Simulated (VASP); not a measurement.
Here is a VASP 6.6.1 calculation.

Contents of INCAR:

```
PREC = Accurate ; ENCUT = 520
EDIFF = 1E-6 ; ISMEAR = 0
SIGMA = 0.1 ; LREAL = False
LASPH = True ; NELM = 80
ALGO = Normal ; ISIF = 2
LWAVE = False ; LCHARG = False
GGA = PE ; NBANDS = 14
```

File KPOINTS:

```
Automatic mesh
0
Gamma
  16 16 16
```

The input POSCAR:

```
TaC
1.0
    0.0000000000      2.3381495700      2.3381495700
    2.3381495700      0.0000000000      2.3381495700
    2.3381495700      2.3381495700      0.0000000000
Ta C
1 1
Direct
    0.0000000000      0.0000000000      0.0000000000
    0.5000000000      0.5000000000      0.5000000000
```

Potentials or basis: VASP PAW PBE potentials, release 64 (Ta_pv, C).

Run with:

```sh
$ cat potpaw_PBE.64/Ta_pv/POTCAR potpaw_PBE.64/C/POTCAR > POTCAR
$ mpirun -np 1 vasp_std > vasp.out
```

Task: Predict the band gap on the k mesh.

Result: None (metal or under the smearing width).

Task: Estimate the pressure.

Result: -32.0 GPa.

Caveat: the cell as given lies far from equilibrium; so large a pressure means that the cell lies far from this level's equilibrium, or that cutoff or potentials fall short. The run has no spin-orbit coupling, so splittings on Ta are missing.

Time and hardware: the PBE single point behind this (2 atoms in its input) took 48 s on one MPI rank of Intel Xeon Platinum 8488C (Sapphire Rapids). The host was shared with other jobs.
